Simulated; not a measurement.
A crystal relaxed with r2SCAN+rVV10 has space group P-3m1 (No. 164) and a = 3.851 Å, c = 5.895 Å.

| atom | site | x | y | z |
| --- | --- | --- | --- | --- |
| Xx | 2d | 0.6667 | 0.3333 | 0.7567 |
| O | 2d | 0.6667 | 0.3333 | 0.3685 |
| O | 1a | 0.0000 | 0.0000 | 0.0000 |

The r2SCAN gap is indirect, 1.48 eV (M to L), below the direct gap of 1.92 eV at L. The HSE06 gap is indirect, 1.97 eV (M to L), below the direct gap of 2.41 eV at L. PBE gives an indirect gap of 1.13 eV, from M to L; the least direct gap is 1.59 eV at L. Meshes: r2SCAN 12×12×4, HSE06 6×6×4, PBE 12×12×4. r2SCAN's ε∞ is 7.7 along x and y, 7.5 along z.

Question: Which element is Xx?
A. Bi
B. As
C. N
D. P

Answer: A. Xx is Bi: Bi2O3 (P-3m1) from a database structure. Bi is surrounded by 7 O at 2.29–2.65 Å; O is surrounded by 4 Bi at 2.29–2.34 Å; O is surrounded by 6 Bi at 2.65 Å.

(Simulation; spin polarisation is off.)

Spin-orbit coupling is left out; in compounds of Pb, Bi, Tl or Hg it can lower a gap by up to about 1 eV, split its edges or invert the bands.

The meshes of the hybrids are coarse, so their gaps aren't converged to the digits shown.

Time and hardware: 8 timed runs behind this (inputs of 5 atoms) needed 2.8 to 95 s of wall time each (median 31 s), on 4 threads of Arm Neoverse V1. Among them: PBE band structure, 3.9 s; HSE06 single point, 83 s. The times give a sense of scale, and aren't a controlled comparison. The hosts were shared, and the program was a development build.
